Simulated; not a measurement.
input.yaml

```yaml
crystal:
  lattice:
    - [-2.0747383996, 2.0747383996, 6.874014225]
    - [2.0747383996, -2.0747383996, 6.874014225]
    - [2.0747383996, 2.0747383996, -6.874014225]
  atoms:
    - { symbol: Ba, position: [0.0, 0.0, 0.0] }
    - { symbol: Zn, position: [0.75, 0.25, 0.5] }
    - { symbol: Zn, position: [0.25, 0.75, 0.5] }
    - { symbol: P, position: [0.3579323338, 0.3579323338, 0.0] }
    - { symbol: P, position: [0.6420676662, 0.6420676662, 0.0] }
basis:
  ecutwfc: 420
kpoints:
  mp_grid: { grid: [12, 12, 12] }
hamiltonian:
  xc: pbe
scf:
  occupations: { method: gaussian, width: 0.1 }
output:
  forces: true
  stress: true
  eigenvalues: true
relax:
  adjacent_minimum: "off"
  f_tol: 0.01
  max_steps: 30
  cell: { stress_tol: 0.1, fix: [volume] }
```

Command:
```bash
dft run input.yaml --threads 1 --pin off --max-ram 2560MiB --backend cpu --events-out ev --progress --plain --runs-dir out
```

All numbers below come from DFT PBE, scalar-relativistic, plane waves, PAW.

Part of what the program printed, abridged:

```
Pseudopotentials: kind: paw
Pseudopotential: Ba, paw, valence charge 10, recommended cutoff 420 eV (normal)
Pseudopotential: Zn, paw, valence charge 12, recommended cutoff 420 eV (normal)
Pseudopotential: P, paw, valence charge 5, recommended cutoff 420 eV (normal)
Functional definition: PBE
Crystal: 5 atoms, lattice volume = 118.358 Å³
Basis set: ecut = 420 eV, 2291 PW (Γ), FFT grids on a1+a3, a2+a3, a3, exchange–correlation on 60×60×100 points (8 copies of the dense FFT grid, shifted against one another)
Bands: 27, of which v1, the nominal top of the filled ones, is band 22 counted from 1 (21 counted from 0)
Symmetry: 16 space group operations
Space group: I4/mmm (ITA 139), of the structure as read, at distance tolerance 4.9e-5 Å
k-points: 163 of 1728
Initial density: superposition of atomic densities (neutral atoms: chi_scale 0, normalization atom), corrected by the library's trained network
Initial wavefunctions: pseudopotential atomic-orbital guess
Functional: x = pbe(κ = 0.804, μ = 0.21951497), c = pbe(β = 0.06672455)
SCF iter   1: F=—  HF=-14102.218364 eV  |F-HF|=—  |Δ(HF+E_count)|=         —  Δρ=2.08e-3  dr2=9.10e-3  ethr=1.77e-3  ⟨swp⟩=8.6  Hψ=25205  notcnv=0
SCF iter   2: F=—  HF=-14102.217784 eV  |F-HF|=—  |Δ(HF+E_count)|=   5.80e-4  Δρ=1.37e-3  dr2=3.38e-3  ethr=2.07e-5  ⟨swp⟩=2.0  Hψ=8626  notcnv=0  defer=3
SCF iter   3: F=—  HF=-14102.217951 eV  |F-HF|=—  |Δ(HF+E_count)|=   1.67e-4  Δρ=6.72e-4  dr2=6.25e-4  ethr=7.68e-6  ⟨swp⟩=2.2  Hψ=6911  notcnv=0  defer=4
SCF iter   4: F=—  HF=-14102.217863 eV  |F-HF|=—  |Δ(HF+E_count)|=   8.82e-5  Δρ=3.33e-4  dr2=2.09e-4  ethr=1.42e-6  ⟨swp⟩=2.0  Hψ=6718  notcnv=0  defer=3
SCF iter   5: F=—  HF=-14102.217842 eV  |F-HF|=—  |Δ(HF+E_count)|=   2.02e-5  Δρ=1.84e-4  dr2=9.53e-5  ethr=4.76e-7  ⟨swp⟩=2.0  Hψ=5956  notcnv=0  defer=3
SCF iter   6: F=—  HF=-14102.217844 eV  |F-HF|=—  |Δ(HF+E_count)|=   1.67e-6  Δρ=4.80e-5  dr2=8.43e-6  ethr=2.17e-7  ⟨swp⟩=2.2  Hψ=6133  notcnv=0  defer=3
SCF iter   7: F=—  HF=-14102.217845 eV  |F-HF|=—  |Δ(HF+E_count)|=   1.14e-6  Δρ=1.47e-5  dr2=1.11e-6  ethr=1.92e-8  ⟨swp⟩=2.1  Hψ=6832  notcnv=0  defer=3
SCF iter   8: F=—  HF=-14102.217845 eV  |F-HF|=—  |Δ(HF+E_count)|=   3.41e-8  Δρ=5.67e-6  dr2=2.15e-7  ethr=2.52e-9  ⟨swp⟩=2.0  Hψ=5111  notcnv=0  defer=3
SCF iter   9: F=-14102.217845 eV  HF=-14102.217845 eV  |F-HF|=4.66e-8  |Δ(HF+E_count)|=   2.91e-8  Δρ=2.81e-6  dr2=5.66e-8  ethr=2.27e-10  ⟨swp⟩=9.5  Hψ=22445  notcnv=0
SCF 1 converged in 9 iterations: F = -14102.217845 eV  dr2 = 5.66e-8
relax step   1: F+E_penalty+E_count = -14102.21784525 eV  Δ(F+E_penalty+E_count) = +0.000e0 eV  max|allowed force component| = 1.664e-1 eV/Å  Δτ_max = 0.0000 Å  P = -4.512 GPa  Ω = 118.358 Å³  fix = [volume]  reactions: volume -4.512 GPa (9 SCF iters, dr2 threshold 1.00e-7 eV, accepted)
Basis set: ecut = 420 eV, 2299 PW (Γ), FFT grids on a1+a3, a2+a3, a3, exchange–correlation on 60×60×100 points (8 copies of the dense FFT grid, shifted against one another)
Initial density: handed on by an earlier stage of this run
Initial wavefunctions: those handed on with the density
SCF iter   1: F=—  HF=-14102.221943 eV  |F-HF|=—  |Δ(HF+E_count)|=         —  Δρ=6.53e-4  dr2=1.02e-3  ethr=2.46e-6  ⟨swp⟩=3.0  Hψ=25823  notcnv=0
SCF iter   2: F=—  HF=-14102.221799 eV  |F-HF|=—  |Δ(HF+E_count)|=   1.44e-4  Δρ=3.32e-4  dr2=4.38e-4  ethr=2.32e-6  ⟨swp⟩=2.4  Hψ=6431  notcnv=0
SCF iter   3: F=—  HF=-14102.221741 eV  |F-HF|=—  |Δ(HF+E_count)|=   5.73e-5  Δρ=3.03e-4  dr2=9.53e-5  ethr=9.95e-7  ⟨swp⟩=2.0  Hψ=7065  notcnv=0
SCF iter   4: F=—  HF=-14102.221695 eV  |F-HF|=—  |Δ(HF+E_count)|=   4.68e-5  Δρ=7.95e-5  dr2=2.65e-5  ethr=2.17e-7  ⟨swp⟩=2.0  Hψ=6923  notcnv=0
SCF iter   5: F=—  HF=-14102.221689 eV  |F-HF|=—  |Δ(HF+E_count)|=   5.70e-6  Δρ=3.18e-5  dr2=1.86e-6  ethr=6.01e-8  ⟨swp⟩=2.0  Hψ=5238  notcnv=0
SCF iter   6: F=-14102.221689 eV  HF=-14102.221689 eV  |F-HF|=7.08e-8  |Δ(HF+E_count)|=   9.33e-8  Δρ=1.23e-5  dr2=1.78e-7  ethr=1.14e-9  ⟨swp⟩=8.0  Hψ=22457  notcnv=0
SCF 2 converged in 6 iterations: F = -14102.221689 eV  dr2 = 1.78e-7
relax step   2: F+E_penalty+E_count = -14102.22168865 eV  Δ(F+E_penalty+E_count) = -3.843e-3 eV  max|allowed force component| = 1.430e-2 eV/Å  Δτ_max = 0.0206 Å  P = -4.256 GPa  Ω = 118.358 Å³  energy of the carried Pulay correction = -5.064e-18 eV  fix = [volume]  reactions: volume -4.256 GPa (6 SCF iters, dr2 threshold 5.00e-7 eV, accepted)
SCF iter   1: F=—  HF=-14102.221720 eV  |F-HF|=—  |Δ(HF+E_count)|=         —  Δρ=6.35e-5  dr2=8.93e-6  ethr=2.06e-8  ⟨swp⟩=3.6  Hψ=24965  notcnv=0
SCF iter   2: F=—  HF=-14102.221716 eV  |F-HF|=—  |Δ(HF+E_count)|=   4.86e-6  Δρ=2.91e-5  dr2=3.80e-6  ethr=2.03e-8  ⟨swp⟩=2.2  Hψ=7046  notcnv=0
SCF iter   3: F=—  HF=-14102.221715 eV  |F-HF|=—  |Δ(HF+E_count)|=   5.22e-7  Δρ=2.68e-5  dr2=9.62e-7  ethr=8.64e-9  ⟨swp⟩=2.0  Hψ=6963  notcnv=0
SCF iter   4: F=—  HF=-14102.221715 eV  |F-HF|=—  |Δ(HF+E_count)|=   3.73e-7  Δρ=8.23e-6  dr2=2.53e-7  ethr=2.19e-9  ⟨swp⟩=2.0  Hψ=6874  notcnv=0
SCF iter   5: F=-14102.221715 eV  HF=-14102.221715 eV  |F-HF|=5.00e-9  |Δ(HF+E_count)|=   5.40e-8  Δρ=2.11e-6  dr2=1.06e-8  ethr=2.90e-11  ⟨swp⟩=5.0  Hψ=20855  notcnv=0
SCF 3 converged in 5 iterations: F = -14102.221715 eV  dr2 = 1.06e-8
relax step   3: F+E_penalty+E_count = -14102.22171464 eV  Δ(F+E_penalty+E_count) = -2.599e-5 eV  max|allowed force component| = 3.440e-4 eV/Å  Δτ_max = 0.0019 Å  P = -4.233 GPa  Ω = 118.358 Å³  energy of the carried Pulay correction = +2.026e-17 eV  fix = [volume]  reactions: volume -4.233 GPa (5 SCF iters, dr2 threshold 1.28e-8 eV, accepted)
Basis set: ecut = 420 eV, 2299 PW (Γ), FFT grids on a1+a3, a2+a3, a3, exchange–correlation on 60×60×108 points (8 copies of the dense FFT grid, shifted against one another)
Initial wavefunctions: pseudopotential atomic-orbital guess (no wavefunctions were taken with the density)
SCF iter   1: F=—  HF=-14102.221638 eV  |F-HF|=—  |Δ(HF+E_count)|=         —  Δρ=6.72e-5  dr2=1.28e-7  ethr=1.51e-6  ⟨swp⟩=3.0  Hψ=35866  notcnv=0
SCF iter   2: F=—  HF=-14102.221690 eV  |F-HF|=—  |Δ(HF+E_count)|=   5.28e-5  Δρ=3.40e-5  dr2=3.42e-8  ethr=2.91e-10  ⟨swp⟩=3.1  Hψ=9508  notcnv=0
SCF iter   3: F=—  HF=-14102.221711 eV  |F-HF|=—  |Δ(HF+E_count)|=   2.06e-5  Δρ=1.78e-6  dr2=2.39e-9  ethr=7.78e-11  ⟨swp⟩=2.0  Hψ=7594  notcnv=0
SCF iter   4: F=—  HF=-14102.221711 eV  |F-HF|=—  |Δ(HF+E_count)|=   2.94e-8  Δρ=7.65e-7  dr2=9.41e-10  ethr=5.42e-12  ⟨swp⟩=2.0  Hψ=6896  notcnv=0
SCF iter   5: F=—  HF=-14102.221711 eV  |F-HF|=—  |Δ(HF+E_count)|=  8.31e-10  Δρ=4.80e-7  dr2=4.79e-10  ethr=2.14e-12  ⟨swp⟩=2.0  Hψ=6075  notcnv=0
SCF iter   6: F=-14102.221711 eV  HF=-14102.221711 eV  |F-HF|=2.91e-11  |Δ(HF+E_count)|=   2.21e-9  Δρ=1.49e-7  dr2=4.66e-11  ethr=1.00e-12  ⟨swp⟩=5.6  Hψ=24391  notcnv=0
SCF 4 converged in 6 iterations: F = -14102.221711 eV  dr2 = 4.66e-11
SCF converged after 6 iterations
Free energy (F): -14102.221711 eV
Harris-Foulkes:  -14102.221711 eV  (|F-HF|=2.91e-11)
Internal energy: -14102.221434 eV  (E = F + TS)
E sigma→0 (E₀):  -14102.221572 eV
Entropy (-TS):   -0.000277 eV (-0.055 meV/atom)
Fermi energy:    8.066983 eV
--- Per-component energies (eV) ---
  E_band       = 5.904979
  E_kinetic    = 565.771878
  E_local      = -4837.441021  (includes V_loc(G=0)·N_el)
  E_nonlocal   = 1350.413922
  E_hartree    = 2064.795376
  E_xc         = -564.327474
  E_vxc        = -359.617494  (∫ρ·V_xc dr)
  E_paw        = -10018.990383  (= ΣΔE_a)
  E_vpaw       = -842.812001  (= ΣTr[D̂ρ^β])
  E_aug_tail   = -0.000740  (compensation charges beyond the density's cutoff)
  E_ewald      = -2662.442992
  E_smearing   = -0.000277  (= −TS)
--- Forces (eV/Å), atoms counted from 1 ---
  atom   1  Ba     0.00000000     0.00000000     0.00000000
  atom   2  Zn     0.00000000     0.00000000     0.00000000
  atom   3  Zn     0.00000000     0.00000000     0.00000000
  atom   4  P      0.00000000     0.00000000     0.00036710
  atom   5  P      0.00000000     0.00000000    -0.00036710
--- Stress (GPa, compression-positive) ---
       -4.231335       0.000000       0.000000
        0.000000      -4.231335       0.000000
        0.000000       0.000000      -4.233649
  P = ⅓ Tr σ = -4.2321 GPa (-42.321 kbar)
--- Band table (eV; the first three rows and the last of 163) ---
  k-point 0: bands = ["-20.3236", "-5.6095", "-5.2961", "-5.2961", "-3.1585", "-1.6367", "0.7167", "0.7914", "0.8223", "0.8223", "1.0905", "1.1724", "1.1724", "1.2490", "1.3292", "1.5331", "3.6400", "5.7284", "5.7284", "7.8876", "7.8876", "8.0396", "8.6669", "8.8304", "9.4770", "10.3707", "10.7294"]
  k-point 1: bands = ["-20.3189", "-5.5920", "-5.3458", "-5.3258", "-3.0554", "-1.6504", "0.7240", "0.8128", "0.8338", "0.8449", "1.0193", "1.1744", "1.2402", "1.2621", "1.3135", "1.4906", "3.7057", "5.3358", "5.6135", "7.3474", "7.4963", "7.9455", "9.1465", "9.4168", "10.0592", "10.6390", "10.8126"]
  k-point 2: bands = ["-20.3063", "-5.5462", "-5.4601", "-5.4057", "-2.7835", "-1.6787", "0.7145", "0.8607", "0.9073", "0.9084", "0.9580", "1.1764", "1.2101", "1.2714", "1.3710", "1.3765", "3.8038", "4.6399", "5.3299", "6.6514", "6.9363", "7.7856", "9.9643", "10.4888", "10.5866", "11.0028", "11.2786"]
  k-point 162: bands = ["-20.3235", "-5.6641", "-5.2960", "-5.2960", "-2.8250", "-1.9654", "0.7167", "0.8153", "0.8153", "0.8523", "0.9030", "1.1722", "1.1722", "1.2472", "1.3292", "1.5331", "4.7058", "5.8696", "5.8696", "6.0525", "7.6658", "7.6658", "8.0910", "9.0035", "10.2826", "11.3130", "11.4025"]
--- Relaxed structure (3 steps of the walk, 3 accepted, 1 SCFs on fresh bases) ---
  F+E_penalty+E_count = -14102.22171095 eV   max|allowed force component| = 3.671e-4 eV/Å   (the final SCF, on the basis selected at the relaxed cell)
  cell:  # Å, volume = 118.3579 Å³
    - [-2.07200660, 2.07200660, 6.89215196]
    - [2.07200660, -2.07200660, 6.89215196]
    - [2.07200660, 2.07200660, -6.89215196]
  atoms:
    - { symbol: Ba, position: [0.0, 0.0, 0.0] }
    - { symbol: Zn, position: [0.75, 0.25, 0.5] }
    - { symbol: Zn, position: [0.25, 0.75, 0.5] }
    - { symbol: P, position: [0.35629527, 0.35629527, 0.0] }
    - { symbol: P, position: [0.64370472, 0.64370472, 0.0] }
```

The relaxation met its thresholds.

Time: 2.5 min on 1 thread of Intel(R) Xeon(R) Platinum 8259CL CPU @ 2.50GHz (Skylake/Cascade Lake), on a shared host, peak memory 0.74 GiB.